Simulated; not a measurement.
## SrTl: what changed settings do

All trials start from this input:

```yaml
crystal:
  lattice:
    - [4.032, 0.0, 0.0]
    - [0.0, 4.032, 0.0]
    - [0.0, 0.0, 4.032]
  atoms:
    - { symbol: Sr, position: [0.0, 0.0, 0.0] }
    - { symbol: Tl, position: [0.5, 0.5, 0.5] }
basis:
  ecutwfc: 420
kpoints:
  mp_grid: { grid: [4, 4, 4] }
hamiltonian:
  xc: pbe
scf:
  occupations: { method: gaussian, width: 0.1 }
output:
  forces: true
  stress: true
  eigenvalues: true
```

Command:

```bash
dft run input.yaml --threads 1 --pin off --max-ram 1331MiB --backend cpu --events-out ev --progress --plain --runs-dir out
```

The run converges in 6 SCF iterations on 10 irreducible k-points: pressure 1.44 GPa, no gap.

These settings were drawn at random to show what each does; none of the numbers is a converged property of the crystal. Each trial's input is given as a difference from the reference's; energies are extrapolated to zero smearing where there is one, and pressure is positive in compression. Charged cells sit in a uniform background, and their pressures hang on that convention.

Trial 1:

```diff
 crystal:
   lattice:
-    - [4.032, 0.0, 0.0]
-    - [0.0, 4.032, 0.0]
-    - [0.0, 0.0, 4.032]
+    - [4.032, 0.0, 0.0]
+    - [0.0, 4.032, 0.0]
+    - [4.032, 4.032, 0.0]
+total_charge: -2
 basis:
-  ecutwfc: 420
+  ecutwfc: 480
 kpoints:
-  mp_grid: { grid: [4, 4, 4] }
+  mp_grid: { kspacing: 1.0 }
 scf:
+  mixing: { ndim: 20 }
+  initial_density: { chi_scale: 0, normalization: atom }
+  max_iter: 75
```

The program refuses the input:

```text
Error: invalid value for `crystal.lattice`: the lattice is degenerate (Ω = 0 Å³): its volume is under 1e-10 Å³
```

Next try, with these keys changed back:

```diff
 crystal:
   lattice:
-    - [4.032, 0.0, 0.0]
-    - [0.0, 4.032, 0.0]
-    - [4.032, 4.032, 0.0]
+    - [4.032, 0.0, 0.0]
+    - [0.0, 4.032, 0.0]
+    - [0.0, 0.0, 4.032]
```

The run converges in 8 SCF iterations on 4 irreducible k-points: pressure -15.66 GPa (with the neutralising background of the charged cell), no gap.

Trial 2 (volume scaled):

```diff
 crystal:
   lattice:
-    - [4.032, 0.0, 0.0]
-    - [0.0, 4.032, 0.0]
-    - [0.0, 0.0, 4.032]
+    - [4.0719233885, 0.0, 0.0]
+    - [0.0, 4.0719233885, 0.0]
+    - [0.0, 0.0, 4.0719233885]
+relax:
+  adjacent_minimum: "off"
+  f_tol: 0.003
+  max_steps: 5
```

The relaxation ends after 1 step and 6 SCF iterations, 0.00 meV per atom in free energy under its start, at 33.76 Å³/atom: energy 5.36 meV per atom below the reference, pressure 0.82 GPa, no gap. It warns that the SCF threshold is loose for the stress.

Trial 3:

```diff
+total_charge: -0.1
 basis:
+  precision: f64
 hamiltonian:
+  dispersion: none
```

The run converges in 7 SCF iterations on 10 irreducible k-points: pressure 0.57 GPa (with the neutralising background of the charged cell), no gap.

Trial 4:

```diff
 kpoints:
-  mp_grid: { grid: [4, 4, 4] }
+  mp_grid: { grid: [4, 4, 4], kspacing: 0.4 }
 scf:
+  max_iter: 85
```

The program refuses the input:

```text
Error: invalid value for `kpoints.mp_grid.kspacing`: mutually exclusive with `grid` — set one or the other
```

Next try, with these keys changed back:

```diff
 kpoints:
-  mp_grid: { grid: [4, 4, 4], kspacing: 0.4 }
+  mp_grid: { grid: [4, 4, 4] }
```

The run converges in 6 SCF iterations on 10 irreducible k-points: the reference's energy to 0.01 meV per atom, pressure 1.44 GPa, no gap.

Trial 5:

```diff
 basis:
-  ecutwfc: 420
+  ecutwfc: -300
 scf:
+  convergence: { dr2_threshold: "1e-9 eV" }
+  max_iter: 53
 output:
+  optics: { e_range: [0, 10], sigma: 0.2 }
```

The program refuses the input:

```text
Error: invalid value for `basis.ecutwfc`: must be finite and > 0; got -300 eV
```

Trial 6:

```diff
 hamiltonian:
-  xc: pbe
+  xc: lda
 output:
-  eigenvalues: true
+  eigenvalues: false
```

The run converges in 6 SCF iterations on 10 irreducible k-points: pressure -1.93 GPa.